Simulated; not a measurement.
A series in volume per atom on VRu

Results calculated with an electronic-structure code, not measured. Periodic Kohn-Sham DFT of a crystal at fixed atoms; pressure and stress are positive in compression; the energy is the free energy less that of spherical unpolarised free atoms; site moments are those in the method's own spheres, positive along +z.

Cell of the first row (space group P4/mmm, No. 123):
```
VRu
1.0
      2.9098     0.0000     0.0000
      0.0000     2.9098     0.0000
      0.0000     0.0000     3.0376
V Ru
1 1
Direct
  0.50000 0.50000 0.50000
  0.00000 0.00000 0.00000
```

Settings of every row: method all-electron LAPW; functional PBE; relativity scalar; k mesh 12x12x12; filling fermi-dirac; smearing width 0.03 eV; basis error target 1 meV/atom; nucleus gaussian.

Atom:
```
element  start moment (bohr magneton)
      V                           1.5
     Ru                             0
```

```
row  volume per atom (Å³)  pressure (GPa)  energy less free atoms (eV/atom)  cell moment (bohr magneton)
  1                 12.86          15.165                           -9.0132                        0.122
  2                13.198           7.549                            -9.037                        0.295
  3                13.537           1.223                           -9.0462                        0.544
  4                13.875               ?                                 ?                            ?
  5                14.214          -9.478                           -9.0278                        0.691
```

Question: what pressure and energy less free atoms should row 4 give?

Worked fit of pressure. Take u = (V_r/V)^(2/3) − 1 with V_r = 13.367 Å³ an atom, which is twice the finite (Eulerian) strain; such expansions in the strain, on which the Birch-Murnaghan equation of state is built, carry the rest volume and the bulk modulus. The shown rows have u = 0.02611, 0.00852, -0.00839, -0.04013. Least squares give pressure = 4.2962 + 386.338 × u + 1084.29 × u² GPa; a straight line predicts inner rows, each left out in turn, worse (root mean square 0.75 against 0.24 GPa). The rows lie off it by 0.042, -0.118, 0.092, -0.017 (root mean square 0.078 GPa). The pressure vanishes at u = -0.0115, or V = 13.6 Å³ an atom, and there the bulk modulus at fixed shape and fractions is B = −V dP/dV = (2/3)(1 + u) dP/du = 238 GPa. Letting shape and atoms relax would as a rule lower it, by much in layered, chain or molecular crystals. The withheld row has u = -0.02456, so the fit gives 4.2962 + 386.338 × (-0.02456) + 1084.29 × (-0.02456)² = -4.538 GPa.

The calculation gave -4.488 GPa. The fit lies 0.050 GPa (1.1 % of the value, 0.2 % of the column's range) below it; its largest miss of a shown row is 0.118 GPa.

Worked fit of energy less free atoms. Take u = (V_r/V)^(2/3) − 1 with V_r = 13.367 Å³ an atom, which is twice the finite (Eulerian) strain; such expansions in the strain, on which the Birch-Murnaghan equation of state is built, carry the rest volume and the bulk modulus. The shown rows have u = 0.02611, 0.00852, -0.00839, -0.04013. Least squares give energy less free atoms = −9.04329 + 0.5456 × u + 23.219 × u² eV/atom; a straight line predicts inner rows, each left out in turn, worse (root mean square 0.016 against 8.8e-05 eV/atom). All shown rows lie on it to the printed digit. Its lowest point lies at u = -0.0117, or V = 13.61 Å³ an atom, and the curvature there gives the bulk modulus at fixed shape and fractions, B = (4/9)(1 + u)² E″(u)/V = 237 GPa. Letting shape and atoms relax would as a rule lower it, by much in layered, chain or molecular crystals. The withheld row has u = -0.02456, so the fit gives −9.04329 + 0.5456 × (-0.02456) + 23.219 × (-0.02456)² = -9.0427 eV/atom.

The calculation gave -9.0426 eV/atom. The fit lies 0.0001 eV/atom (0.3 % of the column's range) below it, one unit of the last digit.

The other values of row 4: cell moment 0.628 bohr magneton.

Timing: 5 timed runs behind this (inputs of 2 atoms) needed 2.3 to 3.2 min of wall time each (median 2.5 min), on one thread of Arm Neoverse V1. Launch command: `dft run input.yaml --threads 1 --pin off --max-ram 3072MiB --backend cpu --events-out ev --progress --plain --runs-dir out`. The hosts were shared, and the program was a development build.
